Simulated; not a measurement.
CsCaF3:

```
CELL_PARAMETERS angstrom
4.52053 0.00000 0.00000
0.00000 4.52053 0.00000
0.00000 0.00000 4.52053
ATOMIC_POSITIONS crystal
Cs 0.00000 0.00000 0.00000
Ca 0.50000 0.50000 0.50000
F 0.50000 0.50000 0.00000
F 0.50000 0.00000 0.50000
F 0.00000 0.50000 0.50000
```

The cell comes from a database or a generator and needn't be the stable form of this composition.

Base run:

| Quantity | Value |
| --- | --- |
| Program | unnamed code |
| Functional | r2SCAN |
| Potentials or basis | built-in PAW |
| Cutoff | 500 eV |
| Density cutoff | 2000 eV |
| k mesh | 6 × 6 × 6 |
| Occupations | fixed |
| Spin | no spin polarisation |

Its results: band gap on the k mesh 8.03 eV, indirect (least direct gap 8.05 eV); pressure -0.1 GPa.

Problem. The run is repeated on the same cell with these changes: functional from r2SCAN to PBEsol; cutoff from 500 eV to 420 eV; density cutoff from 2000 eV to 1680 eV; level from r2scan to pbesol. What comes out?

Solution. Band gap on the k mesh 6.98 eV, indirect (least direct gap 7.01 eV); pressure -0.9 GPa.

Caveats: spin-orbit coupling is left out, which moves the levels of the heavy elements; the PAW data sets come from PBE, with cores solved anew for the run's functional, which leaves a small shift of forces and pressure.

Not every run made on this cell is shown here.

Wall-clock times with 5 atoms in the input: PBEsol band structure, 1.3 s; r2SCAN band structure, 3.5 s. They ran on 2 threads of AMD EPYC 7R13 (Zen 3). Launch command: `dft run input.yaml --threads 2 --pin off --max-ram 20275MiB --backend cpu --events-out ev --progress --plain --runs-dir out`. The times give a sense of scale, and aren't a controlled comparison. The hosts were shared, and the program was a development build.
